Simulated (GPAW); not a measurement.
ZrS:

```
CELL_PARAMETERS angstrom
0.00000 2.62500 2.62500
2.62500 0.00000 2.62500
2.62500 2.62500 0.00000
ATOMIC_POSITIONS crystal
Zr 0.00000 0.00000 0.00000
S 0.50000 0.50000 0.50000
```

* Program: GPAW 26.7.0
* Task: relaxation of cell and atoms
* Functional: PBEsol
* Potentials or basis: PAW data sets generated in the run's folder for this functional
* Cutoff: 600 eV
* Basis: pw
* k mesh: 9 × 9 × 9
* Occupations: fermi-dirac, width 0.05 eV
* Spin: no spin polarisation

At the start: pressure -7.0 GPa; volume 18.09 Å³/atom.

Problem. Where does the relaxation end?

Solution. Over 4 steps the energy falls by 20.9 meV/atom and the volume is 17.16 Å³/atom (-5.1 %); space group Fm-3m (No. 225, to 0.05 Å).

The path:
| step | energy change (eV) | largest force (eV/Å) | pressure (GPa) | volume (Å³) |
| --- | --- | --- | --- | --- |
| 1 | 0.0000 | 0.0000 | -7.02 | 36.18 |
| 2 | -0.0225 | 0.0000 | -4.95 | 35.57 |
| 3 | -0.0416 | 0.0000 | 0.37 | 34.23 |
| 4 | -0.0417 | 0.0000 | -0.02 | 34.32 |

Final structure:
```
Zr S
1.0
     0.00000    2.57924    2.57924
     2.57924    0.00000    2.57924
     2.57924    2.57924    0.00000
Zr S
1 1
Cartesian
  0.0000 0.0000 0.0000
  2.5792 2.5792 2.5792
```

Caveat: the real-space grid changes only in steps as the cell moves.

The PBEsol cell relaxation behind this (2 atoms in its input) took 60 s on one thread of Arm Neoverse V2. The host was shared with other jobs, which can slow a run.
